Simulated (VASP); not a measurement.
A run of VASP 6.6.1:

INCAR

```
SYSTEM = Cs2SnBr6
  ALGO = Fast
  EDIFF = 1E-8
  ENCUT = 520
  GGA = PS
  ISIF = 2
  ISMEAR = -1
  LASPH = .TRUE.
  LCHARG = .FALSE.
  LEFG = .TRUE.
  LREAL = .FALSE.
  LWAVE = .FALSE.
  NBANDS = 47
  NELM = 100
  PREC = Accurate
  SIGMA = 0.02
```

Contents of KPOINTS:

```
k-points
0
G
  5 5 5
  0 0 0
```

Contents of POSCAR:

```
Cs2SnBr6
1.0
    0.0000000000      5.4931416073      5.4931416073
    5.4931416073      0.0000000000      5.4931416073
    5.4931416073      5.4931416073      0.0000000000
Cs Sn Br
2 1 6
Direct
    0.7500000000      0.7500000000      0.7500000000
    0.2500000000      0.2500000000      0.2500000000
    0.0000000000      0.0000000000      0.0000000000
    0.2393516100      0.2393516100      0.7606483900
    0.7606483900      0.7606483900      0.2393516100
    0.7606483900      0.2393516100      0.2393516100
    0.2393516100      0.7606483900      0.2393516100
    0.2393516100      0.7606483900      0.7606483900
    0.7606483900      0.2393516100      0.7606483900
```

Potentials or basis: VASP PAW PBE potentials, release 64 (Cs_sv, Sn_d, Br).

Run with:

```sh
$ cat potpaw_PBE.64/Cs_sv/POTCAR potpaw_PBE.64/Sn_d/POTCAR potpaw_PBE.64/Br/POTCAR > POTCAR
$ mpirun -np 1 vasp_std > vasp.out
```

Hardware: 1 thread of Intel(R) Xeon(R) Platinum 8488C (Sapphire Rapids), on a shared host.

How long does it take, and how much memory?

Run time: 6.3 min on 1 thread of Intel(R) Xeon(R) Platinum 8488C (Sapphire Rapids) (shared host), peak memory 0.55 GiB. Counts: scf iterations 19, k points 10.
